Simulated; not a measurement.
# Ti3Hg: relaxation

input.yaml:

```yaml
crystal:
  lattice:
    - [5.181232, 0.0, 0.0]
    - [0.0, 5.181232, 0.0]
    - [0.0, 0.0, 5.181232]
  atoms:
    - { symbol: Ti, position: [0.25, 0.0, 0.5] }
    - { symbol: Ti, position: [0.5, 0.75, 0.0] }
    - { symbol: Ti, position: [0.75, 0.0, 0.5] }
    - { symbol: Ti, position: [0.5, 0.25, 0.0] }
    - { symbol: Ti, position: [0.0, 0.5, 0.75] }
    - { symbol: Ti, position: [0.0, 0.5, 0.25] }
    - { symbol: Hg, position: [0.0, 0.0, 0.0] }
    - { symbol: Hg, position: [0.5, 0.5, 0.5] }
  symmetry: { tolerance: 0.0003 }
kpoints:
  mp_grid: { grid: [6, 6, 6], shift: [0, 0, 0] }
magnetization:
  spin_polarized: false
scf:
  occupations: { method: fermi_dirac, width: 0.0189 }
  lower_state_search: "off"
hamiltonian:
  pseudopotentials: { kind: paw }
  xc: pbe
basis:
  ecutwfc: 420
  fft_grid_basis: typed
relax:
  max_steps: 80
  cell: { p_target: 0.0 }
output:
  forces: true
  stress: true
  eigenvalues: true
  bader: true
  populations: true
  elf: true
  write_potential: true
  volumetric_format: npy
  dos:
    e_range: [-12, 8]
    de: 0.05
    projected: { site_lists: { Hg: [Hg], Ti: [Ti] } }
  write_density: true
checkpoint:
  read: saved_state
```

Launch command:

```bash
dft run input.yaml --threads 2 --pin off --max-ram 2560MiB --backend cpu --events-out ev --progress --plain --runs-dir out
```

Origin of the cell: a database entry, scaled a little.

The saved state is a converged single point of the same cell.

Steps («new basis» is an SCF on plane waves selected anew at the same cell):

```
step  ΔF (meV/atom)  max force component (eV/Å)  P (GPa)  volume (Å³)  SCF iterations   step was
   1            0.0                       0.000     0.93       139.09               6   accepted
   2            0.3                       0.000    -1.16       141.59               6   rejected
   3           -0.4                       0.000    -0.02       140.20               8   accepted
   4           -0.4                       0.000    -0.02       140.20               9  new basis
```

Before:

Space group Pm-3n (No. 223); the run's cell has a = 5.181 Å, b = 5.181 Å, c = 5.181 Å, α = 90.00°, β = 90.00°, γ = 90.00°. Shortest distances: Ti–Ti 2.59 Å, Hg–Ti 2.90 Å.

After:

Space group Pm-3n (No. 223); the run's cell has a = 5.195 Å, b = 5.195 Å, c = 5.195 Å, α = 90.00°, β = 90.00°, γ = 90.00°. Shortest distances: Ti–Ti 2.60 Å, Hg–Ti 2.90 Å.

```xyz
8
Lattice="5.1949 0.0000 0.0000 0.0000 5.1949 0.0000 0.0000 0.0000 5.1949" Properties=species:S:1:pos:R:3 pbc="T T T"
Ti    1.2987    0.0000    2.5975
Ti    2.5975    3.8962    0.0000
Ti    3.8962    0.0000    2.5975
Ti    2.5975    1.2987    0.0000
Ti    0.0000    2.5975    3.8962
Ti    0.0000    2.5975    1.2987
Hg    0.0000    0.0000    0.0000
Hg    2.5975    2.5975    2.5975
```

| Quantity | Value |
| --- | --- |
| Free energy lowered by | 0.4 meV/atom |
| Volume change | 0.79 % |
| Final pressure | -0.02 GPa |
| Relaxation steps listed | 4 |
| Gap on the mesh | none (metal) |

Caveats: no moments, though an odd count or open d shells may carry them; no spin-orbit coupling, though heavy elements are present; the relaxation held the start's symmetry, so the end may be a saddle point.

The run took 54 s on 2 threads of Arm Neoverse V1, on a shared host, peak memory 0.54 GiB, from a saved density.
